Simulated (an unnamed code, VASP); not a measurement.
# Two plane-wave programs on HfS

Contents of INCAR:

```
SYSTEM = HfS
PREC = Accurate
ENCUT = 520
EDIFF = 1E-6
ISMEAR = 0
SIGMA = 0.15
LREAL = .FALSE.
LASPH = .TRUE.
NELM = 100
ALGO = Fast
ISIF = 2
LWAVE = .FALSE.
LCHARG = .FALSE.
GGA = PS
NBANDS = 15
```

KPOINTS

```
Automatic mesh
0
G
  18 18 16
  0 0 0
```

Contents of POSCAR:

```
HfS
1.0
    3.4806034218      0.0000000000      0.0000000000
   -1.7403017109      3.0142909838      0.0000000000
    0.0000000000      0.0000000000      3.2438138277
Hf S
1 1
Direct
    0.0000000000      0.0000000000      0.0000000000
    0.6666666667      0.3333333333      0.5000000000
```

Input for the unnamed code:

```yaml
crystal:
  lattice:
    - [3.4806034218, 0.0, 0.0]
    - [-1.7403017109, 3.0142909838, 0.0]
    - [0.0, 0.0, 3.2438138277]
  atoms:
    - { symbol: Hf, position: [0.0, 0.0, 0.0] }
    - { symbol: S, position: [0.6666666667, 0.3333333333, 0.5] }
basis:
  ecutwfc: 420
kpoints:
  mp_grid: { grid: [18, 18, 16] }
hamiltonian:
  xc: pbesol
scf:
  occupations: { method: gaussian, width: 0.15 }
output:
  forces: true
  stress: true
  eigenvalues: true
  write_density: true
  write_potential: true
  elf: true
  volumetric_format: npy
```

Alike in both runs: task single point; functional PBEsol; k mesh 18 × 18 × 16; occupations gaussian, width 0.15 eV; no spin polarisation.

|  | VASP | unnamed code |
| --- | --- | --- |
| version | VASP 6.6.1 | unnamed code |
| potentials or method | VASP PAW PBE potentials, release 64 (Hf_pv, S) | scalar-relativistic, plane waves, PAW |
| plane-wave cutoff (eV) | 520 | 420 |
| valence electrons in the cell | 16 | 32 |

The unnamed code gave:

* gap on the k mesh at the Fermi level (eV): none
* pressure (GPa): -1.8
* largest component of the traceless stress (GPa): 9.33

Q: Estimate VASP's values.

A: gap on the k mesh at the Fermi level (eV): none; pressure (GPa): -2.3; largest component of the traceless stress (GPa): 9.29.

A gap of «none» marks a metal or a gap that the smearing closes. With one functional, cell and mesh, what is left measures potentials, basis and numerics. The two sets of potentials don't hold the same shells in valence.

Caveats: the PAW data sets were made with another functional, which shifts forces and pressure a little (VASP). Spin-orbit coupling is left out, which matters for the levels of Hf.

How long it took:

- unnamed code: 40 s of wall time on 1 thread (processor not recorded), started by `dft run input.yaml --threads 1 --pin off --max-ram 1228MiB --backend cpu --events-out ev --progress --plain --runs-dir out`.

Each run was timed once on a host shared with other jobs, which can slow it. A run may also have computed things that aren't shown. The unnamed code was a development build.
